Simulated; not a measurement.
**Pb2Au, one cell by several methods**

```
Pb Au
1.0
    -3.66200    3.66200    2.82750
     3.66200   -3.66200    2.82750
     3.66200    3.66200   -2.82750
Pb Au
4 2
Direct
  0.15800 0.65800 0.81600
  0.65800 0.84200 0.50000
  0.84200 0.34200 0.18400
  0.34200 0.15800 0.50000
  0.75000 0.75000 0.00000
  0.25000 0.25000 0.00000
```

Atom numbers follow the list: Pb1, Pb2, Pb3, Pb4, Au5, Au6.

The cell is COD entry 1510272, as deposited and not checked against the literature; nothing was relaxed. It is an old determination, and later ones may differ.

Spin–orbit coupling is left out, though it moves levels of the heavy atoms by tenths of an eV or more.

Levels of theory: DFT, PBE, PAW with the program's default frozen-core files, scalar-relativistic; DFT, PBE, all-electron LAPW, scalar-relativistic.

For PAW: a Γ-centred 7×7×6 k mesh, Fermi–Dirac smearing of 0.08 eV, cutoff 420 eV, no spin polarisation; this mesh doesn't keep the crystal's whole symmetry, which leaves small spurious terms. LAPW targets a basis error of 0.5 meV/atom. The runs share mesh, smearing and spin set-up. Plane-wave (PAW) pressures include the program's estimate of the Pulay term.

Stress and pressure are positive in compression.

Levels count from the Fermi level.

PAW results:

```csv
quantity,PAW
pressure (GPa),4.41
stress xx (GPa),4.35
stress zz (GPa),4.53
stress yz (GPa),0.09
stress xz (GPa),0.09
stress xy (GPa),0.08
"force on Pb1, y (eV/Å)",0.035
highest filled level at X (eV),-0.511
lowest empty level at X (eV),1.424
highest filled level at Z (eV),-0.031
lowest empty level at Z (eV),0.008
highest filled level at M (eV),-0.867
lowest empty level at M (eV),1.006
```

(1) What does LAPW (all electrons) give for the same quantities?

## Answers

(1) 
| quantity | LAPW |
| --- | --- |
| pressure (GPa) | 4.42 |
| stress xx (GPa) | 4.36 |
| stress zz (GPa) | 4.54 |
| stress yz (GPa) | 0.09 |
| stress xz (GPa) | 0.09 |
| stress xy (GPa) | 0.08 |
| force on Pb1, y (eV/Å) | 0.035 |
| highest filled level at X (eV) | -0.511 |
| lowest empty level at X (eV) | 1.425 |
| highest filled level at Z (eV) | -0.032 |
| lowest empty level at Z (eV) | 0.008 |
| highest filled level at M (eV) | -0.866 |
| lowest empty level at M (eV) | 1.006 |

Time and hardware: of two timed runs behind this (inputs of 6 atoms), the shorter took 50 s of wall time and the longer 7.9 min, on 2 threads (processor not recorded). The program was a development build.
